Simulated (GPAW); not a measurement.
# SrC2: band structure with PBEsol

SrC2:

```
CELL_PARAMETERS angstrom
-2.05715 2.05715 3.38300
2.05715 -2.05715 3.38300
2.05715 2.05715 -3.38300
ATOMIC_POSITIONS crystal
Sr 0.00000 0.00000 0.00000
C 0.58800 0.58800 0.00000
C 0.41200 0.41200 0.00000
```

| Item | Value |
| --- | --- |
| Program | GPAW 26.7.0 |
| Task | band structure |
| Functional | PBEsol |
| Potentials or basis | PAW data sets generated in the run's folder for this functional |
| Cutoff | 800 eV |
| Basis | pw |
| k mesh | 9 × 9 × 9 |
| Occupations | fermi-dirac, width 0.05 eV |
| Spin | spin-orbit coupling, no magnetisation |
| Maxiter | 150 |
| Band path | GXYSGZS1NPY1Z,XP |
| Band points | 60 |
| spin axis theta (degrees) | 54.7 |
| spin axis phi (degrees) | 45 |
| Soc after scf | second variation |

```
Pressure                : 5.2 GPa
Largest force           : 6.717 eV/Å
Band gap on the k mesh  : 1.86 eV, indirect (least direct gap 2.63 eV)
Band gap along the path : 1.82 eV, indirect (least direct gap 2.56 eV)
```

Forces in eV/Å, atoms in the order of the input:
```
Sr   0.000  0.000  0.000
C    0.000  0.000  6.717
C    0.000  0.000 -6.717
```

Stress tensor (GPa, compression positive):
```
-2.15  0.00  0.00
 0.00 -2.15  0.00
 0.00  0.00 19.82
```

Levels at the corners of the path, in eV from the valence-band top:
```
point  band 14  band 15  band 16  band 17  band 18  band 19  band 20  band 21  band 22  band 23
    Γ    -2.00    -1.12    -1.12    -1.09    -1.09     3.76     3.76     3.77     3.77     4.58
    X    -2.05    -1.40    -1.40    -0.75    -0.75     1.82     1.82     6.42     6.42     7.35
    Y    -1.98    -1.94    -1.94    -0.43    -0.43     3.28     3.28     6.33     6.33     6.70
    S    -2.32    -1.73    -1.73    -0.29    -0.29     5.02     5.02     5.69     5.69     6.76
    Γ    -2.00    -1.12    -1.12    -1.09    -1.09     3.76     3.76     3.77     3.77     4.58
    Z    -1.45    -1.41    -1.41    -0.01    -0.01     3.32     3.32     5.94     5.94     7.33
   S1    -2.32    -1.73    -1.73    -0.29    -0.29     5.02     5.02     5.69     5.69     6.76
    N    -2.21    -1.83    -1.83    -0.30    -0.30     5.14     5.14     6.31     6.31     6.40
    P    -1.85    -1.79    -1.79    -0.11    -0.11     3.57     3.57     3.58     3.58     7.70
   Y1    -1.98    -1.94    -1.94    -0.43    -0.43     3.28     3.28     6.33     6.33     6.70
    Z    -1.45    -1.41    -1.41    -0.01    -0.01     3.32     3.32     5.94     5.94     7.33
    X    -2.05    -1.40    -1.40    -0.75    -0.75     1.82     1.82     6.42     6.42     7.35
    P    -1.85    -1.79    -1.79    -0.11    -0.11     3.57     3.57     3.58     3.58     7.70
```

It took 3.7 min on 1 thread of AMD EPYC 7571 (shared host), peak memory 0.5 GiB.

Caveat: spin-orbit coupling was added after a scalar SCF, so levels and gaps hold it while energy, forces, pressure and moments don't; this program's spin-orbit splittings come out too wide for heavy elements.
